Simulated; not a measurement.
Input of a run:

File input.yaml:

```yaml
crystal:
  lattice:
    - [1.5739121241, 0.9086985885, 5.1181518042]
    - [-1.5739121241, 0.9086985885, 5.1181518042]
    - [0.0, -1.8173971771, 5.1181518042]
  atoms:
    - { symbol: Zr, position: [0.5, 0.5, 0.5] }
    - { symbol: Ti, position: [0.0, 0.0, 0.0] }
    - { symbol: "N", position: [0.256326, 0.256326, 0.256326] }
    - { symbol: "N", position: [0.743674, 0.743674, 0.743674] }
kpoints:
  mp_grid: { grid: [10, 10, 10] }
scf:
  occupations: { method: fermi_dirac, width: 0.05 }
hamiltonian:
  xc: pbesol
  pseudopotentials: { kind: all_electron, lapw: { basis_error: 0.002 } }
  hubbard:
    sites: [{ species: Ti, l: d, u_eff: 8 }, { species: Zr, l: d, u_eff: 8 }]
    double_counting: fll
    projectors: ortho-atomic
output:
  forces: true
  stress: true
  eigenvalues: true
  dos: { projected: false, de: 0.1, e_range: [-10, 8] }
  hubbard: {}
```

Potentials or basis: all-electron LAPW, scalar-relativistic.

Launch:

```console
$ dft run input.yaml --threads 2 --pin off --max-ram 8192MiB --backend cpu --events-out ev --progress --plain --runs-dir out
```

(1) Predict the largest force.

(2) Estimate the pressure.

(3) What does it give for the band gap on the k mesh?

## Answers

(1) 2.190 eV/Å.

(2) 13.9 GPa.

(3) 0.61 eV, indirect (least direct gap 1.01 eV).

Caveat: forces of over 1 eV/Å show positions far from the minimum, so gaps and moduli don't describe the material at rest; the density of states is complete only up to the lowest level of the last band computed.

The run behind this (4 atoms in its input) needed 68 s on 2 threads of Arm Neoverse V2, with a peak memory of 0.83 GiB. The host was shared with other jobs. The program was a development build.
